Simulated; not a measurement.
## VAu4: relaxation of the atoms with PBE

VAu4:

```
CELL_PARAMETERS angstrom
-3.11570 3.11570 2.01503
3.11570 -3.11570 2.01503
3.11570 3.11570 -2.01503
ATOMIC_POSITIONS crystal
Au 0.20474 0.60342 0.80816
Au 0.79526 0.39658 0.19184
Au 0.60342 0.79526 0.39867
Au 0.39658 0.20474 0.60133
V 0.00000 0.00000 0.00000
```

The cell is a database's computed one.

The cell isn't the ideal one: strained by -4 %.

```yaml
Program: an electronic-structure code
Task: relaxation of the atoms
Functional: PBE
Potentials_or_basis: built-in PAW
Cutoff: "420 eV (not typed: the program's choice for these potentials)"
k_mesh: 6 × 6 × 6
Occupations: fermi-dirac, width 0.05 eV
Spin: collinear spin, ferromagnetic start
Starting_moments: "[0.0, 0.0, 0.0, 0.0, 2.0] μB"
```

| Quantity | Value |
| --- | --- |
| Energy gained by relaxing | 0.3 meV/atom |
| Ionic steps | 3 |
| Pressure after relaxing | 17.1 GPa |
| Largest force after relaxing | 0.005 eV/Å |
| Band gap on the k mesh | none (metal or under the smearing width) |
| Net moment | 1.60 μB per cell |
| Absolute moment | 1.83 μB per cell |
| Site moments | Au +0.00; V +1.52 μB |

Forces on the atoms (eV/Å):
```
Au  -0.003 -0.004  0.000
Au   0.003  0.004  0.000
Au   0.004 -0.003  0.000
Au  -0.004  0.003  0.000
V    0.000  0.000  0.000
```

Stress tensor (GPa, compression positive):
```
17.97  0.00  0.00
 0.00 17.97  0.00
 0.00  0.00 15.51
```

The path:
```tsv
step	energy change (eV)	largest force (eV/Å)
1	0.0000	0.0843
2	-0.0011	0.0453
3	-0.0014	0.0045
```

Final structure:
```yaml
crystal:
  lattice:
    - [-3.11570, 3.11570, 2.01503]
    - [3.11570, -3.11570, 2.01503]
    - [3.11570, 3.11570, -2.01503]
  atoms:
    - { symbol: Au, position: [0.20414, 0.60467, 0.80881] }
    - { symbol: Au, position: [0.79586, 0.39533, 0.19119] }
    - { symbol: Au, position: [0.60467, 0.79586, 0.40053] }
    - { symbol: Au, position: [0.39533, 0.20414, 0.59947] }
    - { symbol: V, position: [0.00000, 0.00000, 0.00000] }
```

Levels at points of the mesh, in eV from the Fermi level:
Spin up:
| k point | band 42 | band 43 | band 44 | band 45 | band 46 | band 47 | band 48 | band 49 |
| --- | --- | --- | --- | --- | --- | --- | --- | --- |
| (0.00, 0.00, 0.00) | -2.35 | -0.92 | -0.46 | 0.07 | 0.07 | 2.19 | 2.19 | 3.11 |
| (0.00, 0.00, -0.50) | -2.46 | -0.55 | -0.38 | -0.26 | 0.34 | 0.43 | 1.01 | 3.68 |
| (0.00, -0.50, 0.00) | -1.92 | -1.72 | -1.31 | -0.39 | -0.17 | 0.19 | 0.42 | 1.64 |
| (-0.50, -0.50, -0.50) | -2.41 | -1.85 | -1.85 | 0.09 | 0.35 | 0.35 | 0.42 | 0.58 |
Spin down:
```
              k point  band 40  band 41  band 42  band 43  band 44  band 45  band 46  band 47  band 48  band 49
   (0.00, 0.00, 0.00)    -2.57    -2.34    -2.19     0.19     1.04     1.04     1.21     2.25     2.25     3.75
  (0.00, 0.00, -0.50)    -2.94    -2.63    -2.45     0.48     0.58     1.04     1.08     1.38     1.50     3.70
  (0.00, -0.50, 0.00)    -2.78    -2.74    -1.90    -1.23    -1.17     0.77     1.01     1.23     1.69     1.71
(-0.50, -0.50, -0.50)    -2.53    -2.53    -2.25    -1.83    -1.83     0.65     1.33     1.40     1.40     1.76
```

Wall time 38 s on 2 threads of Arm Neoverse V1, with other jobs on the host, peak memory 0.55 GiB.

Caveat: the thresholds are loose for stress. The run has no spin-orbit coupling, so splittings on Au are missing.
